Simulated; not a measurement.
## Gradients around a point defect in InP with Al replacing In

Defect: Al replacing In, neutral cell, 54 atoms; a supercell of InP (zinc blende type, F-43m) built from a COD entry, with the ions relaxed around the defect (PBE).

Space group F-43m (No. 216); a = 17.6061 Å.

| site | Wyckoff | site symmetry | x | y | z |
| --- | --- | --- | --- | --- | --- |
| Al | 4a | -43m | 0.0000 | 0.0000 | 0.0000 |
| In2 | 48h | ..m | 0.1654 | 0.9998 | 0.1654 |
| In5 | 16e | .3m | 0.3332 | 0.8332 | 0.1668 |
| In9 | 16e | .3m | 0.6667 | 0.6667 | 0.3333 |
| In15 | 24f | 2.mm | 0.5000 | 0.6666 | 0.5000 |
| P28 | 16e | .3m | 0.0786 | 0.9214 | 0.0786 |
| P29 | 24g | 2.mm | 0.2500 | 0.9171 | 0.2500 |
| P33 | 48h | ..m | 0.5833 | 0.7500 | 0.4167 |
| P41 | 16e | .3m | 0.4166 | 0.5834 | 0.4166 |
| P54 | 4c | -43m | 0.7500 | 0.2500 | 0.7500 |

One atom of each set is listed; the run and its k-mesh use a cell of 54 atoms with edges of 12.45, 12.45, 12.45 Å.

Method: Kohn–Sham DFT, PBE, plane waves and PAW (field gradients read without the response of the frozen cores, which leaves them typically 4 to 6 % off), scalar-relativistic, 420 eV cutoff, Γ-centred 3×3×3 k-points, Fermi–Dirac smearing 0.01 eV.

C_Q = eQV_zz/h, which is 24.18 MHz for Q = 1 b and V_zz = 10²¹ V/m²; η = (V_xx − V_yy)/V_zz.

Moments used: Q(27Al) = 146.6 mb; Q(115In) = 772.0 mb. A dash for C_Q marks nuclei without such a moment.

Q: What gradients do the nuclei at and around the defect feel?

A: The run is not spin-polarised.

```csv
site,atoms alike,distance (Å),V_zz (10²¹ V/m²),η,C_Q (MHz)
Al,1,0.00,0.00,–,0
P28,4,2.40,-1.14,0.00,–
In2,12,4.12,-1.07,0.82,-20.0
P33,12,4.87,0.087,0.32,–
In15,6,5.87,0.076,0.80,1.42
P29,6,6.39,0.62,0.03,–
In9,4,7.19,-0.11,0.00,-2.08
In5,4,7.19,0.12,0.00,2.31
P41,4,7.62,-0.011,0.00,–
P54,1,7.62,0.00,–,–
```

In the pure host every site is cubic and has no gradient, so all of these come from the defect and its images; values under about 0.05 can also be noise of the relaxation.

The impurity has 4 P at 2.40 Å.

The defect repeats with the cell of 54 atoms, so it feels its images. P29, In9, In5, P41 and P54 lie about as near to a second image as to the first, so V_zz and η there (zeros too) aren't those beside a lone defect. The relaxation keeps the site symmetry -43m of the start, so the impurity can't leave its site; a start off the site could end lower. Without spin–orbit coupling (the program notes it for In) the gradients can shift by some per cent, and by up to a factor of two as the program warns. With a gap of 0.7 eV on this mesh, small gradients can still move by 0.1 × 10²¹ V/m² or more as the k-mesh gets denser.

Time and hardware: the run behind this (54 atoms in its input) took 2.6 min of wall time on 4 threads of Intel Xeon 6975P-C (Granite Rapids), with a peak memory of 6.3 GiB. The command was `dft run input.yaml --threads 4 --pin off --max-ram 8192MiB --backend cpu --events-out ev --progress --plain --runs-dir out`. The machine was shared with other jobs. The program was a development build.
